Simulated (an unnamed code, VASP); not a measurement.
CdTe in VASP and in the unnamed code

```
CELL_PARAMETERS angstrom
0.00000 3.18349 3.18349
3.18349 0.00000 3.18349
3.18349 3.18349 0.00000
ATOMIC_POSITIONS crystal
Te 0.75000 0.75000 0.75000
Cd 0.00000 0.00000 0.00000
```

Alike in both runs: task single point; functional RPBE; dispersion D3(BJ); k mesh 7 × 7 × 7; occupations fermi-dirac, width 0.05 eV; no spin polarisation.

|  | VASP | unnamed code |
| --- | --- | --- |
| version | VASP 6.6.1 | unnamed code |
| potentials or method | VASP PAW PBE potentials, release 64 (Te, Cd) | unnamed-code PAW |
| plane-wave cutoff (eV) | 520 | 420 |
| valence electrons in the cell | 18 | 36 |

|  | VASP | unnamed code | unnamed code less VASP |
| --- | --- | --- | --- |
| gap on the k mesh at the Fermi level (eV) | 1.09 | 1.09 | +0.002 |
| least direct gap on the mesh (eV) | 1.09 | 1.09 | +0.002 |
| pressure (GPa) | -1.9 | -2.1 | -0.15 |
| dispersion energy (meV/atom) | -1570.5 | -1570.6 | -0.08 |

The two sets of potentials don't hold the same shells in valence.

Caveats: spin-orbit coupling is left out, which moves the levels of the heavy elements; the PAW data sets were made with another functional, which shifts forces and pressure a little (VASP); odd divisions of the mesh miss points on the zone boundary, where band edges often lie, so the gap on the mesh can be too wide (unnamed code); the PAW data sets come from PBE, with cores solved anew for the run's functional, which leaves a small shift of forces and pressure (unnamed code). RPBE gaps usually lie below the measured ones, often by a third to a half.

Time and hardware:

- unnamed code: 1.6 s of wall time on 2 threads of an Intel Xeon Platinum 8259CL (Skylake/Cascade Lake), started by `dft run input.yaml --threads 2 --pin off --max-ram 5120MiB --backend cpu --events-out ev --progress --plain --runs-dir out`.

Each run was timed once on a host shared with other jobs, which can slow it. A run may also have computed things that aren't shown. The unnamed code was a development build. These times show the scale of the cost.
